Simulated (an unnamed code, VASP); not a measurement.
# TiSe: VASP beside the unnamed code

```
Se Ti
1.0
     3.51090    0.00000    0.00000
    -1.75545    3.04053    0.00000
     0.00000    0.00000    6.13594
Se Ti
2 2
Direct
  0.66667 0.33333 0.75000
  0.33333 0.66667 0.25000
  0.00000 0.00000 0.50000
  0.00000 0.00000 0.00000
```

Change from the starting cell: volume scaled by 0.96.

Alike in both runs: task single point; functional PBE; k mesh 9 × 9 × 5; occupations fermi-dirac, width 0.05 eV; no spin polarisation.

|  | VASP | unnamed code |
| --- | --- | --- |
| version | VASP 6.6.1 | unnamed code |
| potentials or method | VASP PAW PBE potentials, release 64 (Se, Ti_sv) | unnamed-code PAW |
| plane-wave cutoff (eV) | 520 | 420 |
| valence electrons in the cell | 36 | 56 |

```tsv
	VASP	unnamed code	unnamed code less VASP
gap on the k mesh at the Fermi level (eV)	none	none	-
pressure (GPa)	10.6	10.4	-0.20
largest component of the traceless stress (GPa)	8.14	8.14	-0.003
```

A gap of «none» marks a metal or a gap that the smearing closes. The two sets of potentials don't hold the same shells in valence.

Time and hardware:

|  | VASP | unnamed code |
| --- | --- | --- |
| wall time | not given | 2.3 s |
| run on | 1 core | 2 threads |
| processor | Intel Xeon Platinum 8488C (Sapphire Rapids) | Arm Neoverse V1 |
| launch command | `mpirun -np 1 vasp_std > vasp.out` | `dft run input.yaml --threads 2 --pin off --max-ram 5120MiB --backend cpu --events-out ev --progress --plain --runs-dir out` |

Each time is that of a single run on a shared host, so it is rough. A run may also have computed things that aren't shown. The unnamed code was a development build. These times show the scale of the cost.
